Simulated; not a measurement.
A first try at a projected density of states of TiO2, space group C2/c, using the Python package of the program (0.2.0).

The cells in order, each with its output:

```python
import dft as az
import matplotlib.pyplot as plt
import numpy as np
```

```python
lattice = az.Lattice.of(
    (2.706034, -2.706655, 0.0),
    (2.706034, 2.706655, 0.0),
    (-2.633531, 0.0, 4.796637),
)
sites = [
    ("Ti", (0.13411, 0.86589, 0.25)),
    ("Ti", (0.86589, 0.13411, 0.75)),
    ("O", (0.331221, 0.088755, 0.667149)),
    ("O", (0.668779, 0.911245, 0.332851)),
    ("O", (0.911245, 0.668779, 0.832851)),
    ("O", (0.088755, 0.331221, 0.167149)),
]
system = az.Crystal(lattice=lattice)
for symbol, position in sites:
    system = system.atom(symbol, position)
```

```python
len(system.resolved().sites)
```

    6

```python
base = system.calculation()
base = base.kpoints(5, 5, 4)
base = base.basis(37 * az.hartree)
base = base.functional(az.Functional.R2SCAN)
base = base.occupations("fixed")
base = base.scf(extra_bands=18)
base = base.density_of_states(projected=True, energy_step=0.1)
res = base.run(threads=1, pin="off")
rep = res.report
```

    Traceback (most recent call last):
      File "<cell 4>", line 3, in <module>
        base = base.basis(37 * az.hartree)
                               ^^^^^^^^^^
      ...
    dft.errors.NameNotExported: module 'dft' has no attribute 'hartree'

What is wrong, and how is it mended?

The fault: the package has no unit of that spelling. Mended:

```diff
--- before
+++ after
@@
 base = base.kpoints(5, 5, 4)
-base = base.basis(37 * az.hartree)
+base = base.basis(37 * az.Ry)
 base = base.functional(az.Functional.R2SCAN)
```

Run as a notebook:

(earlier cells as before)

In [4]:
```python
base = system.calculation()
base = base.kpoints(5, 5, 4)
base = base.basis(37 * az.Ry)
base = base.functional(az.Functional.R2SCAN)
base = base.occupations("fixed")
base = base.scf(extra_bands=18)
base = base.density_of_states(projected=True, energy_step=0.1)
res = base.run(threads=1, pin="off")
rep = res.report
```

In [5]:
```python
{key: value for key, value in rep.items() if isinstance(value, (int, float)) and "ev" in key}
```
Out [5]:
```text
{'gap_by_band_count_ev': 2.422213094793242,
 'fermi_energy_ev': 6.5716561693466025,
 'harris_foulkes_ev': -7292.613030646195,
 'free_energy_ev': -7292.613030646488,
 'internal_energy_ev': -7292.613030646488,
 'lagrangian_ev': -7292.613030646488,
 'energy_sigma0_ev': -7292.613030646488,
 'lagrangian_sigma0_ev': -7292.613030646488,
 'entropy_ts_ev': 0.0,
 'loop_fermi_energy_ev': 6.57165616934661,
 'occupations_fermi_energy_ev': 6.5716561693466025}
```

In [6]:
```python
rep["kweights"]
```
Out [6]:
```text
[0.01, 0.02, 0.01, 0.04, 0.04, 0.04, 0.04, 0.04, 0.04, 0.04, 0.04, 0.02, 0.02, 0.02, 0.02, 0.04,
 0.04, 0.04, 0.04, 0.04, 0.04, 0.04, 0.04, 0.02, 0.04, 0.02, 0.02, 0.02, 0.02, 0.02, 0.02, 0.04,
 0.02]
```

In [7]:
```python
rep["n_electrons"]
```
Out [7]:
```text
48.0
```

In [8]:
```python
dos = res.density_of_states()
energy = np.asarray(dos.energies_ev) - dos.fermi_ev
curves = {}
for site in res.projected_density_of_states().sites:
    for shell in site.shells:
        weight = sum(np.sum(curve.g_bin_mean_per_ev, axis=0) for curve in shell.curves)
        name = f"{site.species} {shell.label}"
        curves[name] = curves.get(name, 0) + weight
```

In [9]:
```python
window = (energy > -10) & (energy < 6)
fig, ax = plt.subplots(figsize=(5.5, 3.5))
for name, g in curves.items():
    if g[window].max() > 0.05:
        ax.plot(energy[window], g[window], label=name, lw=1)
        print(f"{name:8s} peak {g[window].max():7.3f} states/eV at {energy[window][g[window].argmax()]:6.2f} eV")
ax.set(xlabel="E - E_F (eV)", ylabel="states/eV")
ax.legend(fontsize=7)
fig.tight_layout()
fig.savefig("pdos.png", dpi=100)
```
```text
Ti 3S    peak   0.168 states/eV at  -4.65 eV
Ti 4S    peak   0.588 states/eV at  -4.65 eV
Ti 3P    peak   0.105 states/eV at  -3.65 eV
Ti 3D    peak   9.997 states/eV at   3.85 eV
O 2S     peak   0.307 states/eV at   5.55 eV
O 2P     peak   8.425 states/eV at  -3.65 eV
```

What to keep in mind:
- Absolute energies stand on the zero of these potentials, so only differences at equal settings mean something. A total without «per atom» is that of the cell as typed.
- No spin polarisation was allowed.
- Along an axis with an odd division the mesh misses the point at one half; a gap read on a finite mesh is an upper bound on this functional's gap.
- Semilocal gaps usually lie well under measured ones.
- The Fermi level of a run with fixed occupations marks the highest occupied state on its mesh, not mid-gap.
- The zero of the levels is a convention of the potentials, so an absolute Fermi energy is no work function.
- Peaks are the largest values inside the energy window taken; deeper bands lie outside it.
- The crystal has a gap of about 2.42 eV on the mesh; bins of finite width blur the band edges.
- This cell is a computed structure, which may not be the phase found in nature.
- Levels are Kohn-Sham eigenvalues on this mesh.
- Curves are summed over the cell's atoms. Only shells that the potentials hold have channels, so projections don't add up to the total, least of all where a shell is missing (p of most metals); heights and places of peaks move with the mesh.
- The density of states is complete only as far up as bands were computed.
- The whole script took 12 s on 1 thread of Arm Neoverse V2 (shared host), peak memory 0.6 GiB.
